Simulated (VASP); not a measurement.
A run of VASP 6.6.1:

Contents of INCAR:

```
SYSTEM = MgTe
ALGO     = Normal         ! electronic algorithm
EDIFF    = 1E-7           ! SCF threshold, eV
ENCUT    = 520            ! plane-wave cutoff, eV
GGA      = PE             ! functional
ISIF     = 2              ! what is computed and relaxed
ISMEAR   = -1             ! smearing method
LASPH    = .TRUE.         ! aspherical terms in the spheres
LCHARG   = .FALSE.        ! write CHGCAR
LREAL    = .FALSE.        ! projectors in reciprocal space
LWAVE    = .FALSE.        ! write WAVECAR
NBANDS   = 16             ! bands
NELM     = 100            ! most SCF steps
PREC     = Accurate       ! precision mode
SIGMA    = 0.05           ! smearing width, eV
```

The input KPOINTS:

```
k-points
0
G
  7 7 4
  0 0 0
```

File POSCAR:

```
MgTe
1.0
    4.2142942202      0.0000000000      0.0000000000
   -2.1071471101      3.6496858537      0.0000000000
    0.0000000000      0.0000000000      6.8621117800
Te Mg
2 2
Direct
    0.6666666667      0.3333333333      0.7500000000
    0.3333333333      0.6666666667      0.2500000000
    0.0000000000      0.0000000000      0.0000000000
    0.0000000000      0.0000000000      0.5000000000
```

Potentials or basis: VASP PAW PBE potentials, release 64 (Te, Mg).

Command:

```sh
$ cat potpaw_PBE.64/Te/POTCAR potpaw_PBE.64/Mg/POTCAR > POTCAR
$ mpirun -np 1 vasp_std > vasp.out
```

Hardware: 1 thread of Intel(R) Xeon(R) Platinum 8488C (Sapphire Rapids), with other jobs on the host.

Q: Estimate the wall time of this run.

A: Run time: 35 s on 1 thread of Intel(R) Xeon(R) Platinum 8488C (Sapphire Rapids), on a shared host, peak memory 0.23 GiB. Counts: scf iterations 14, k points 24.
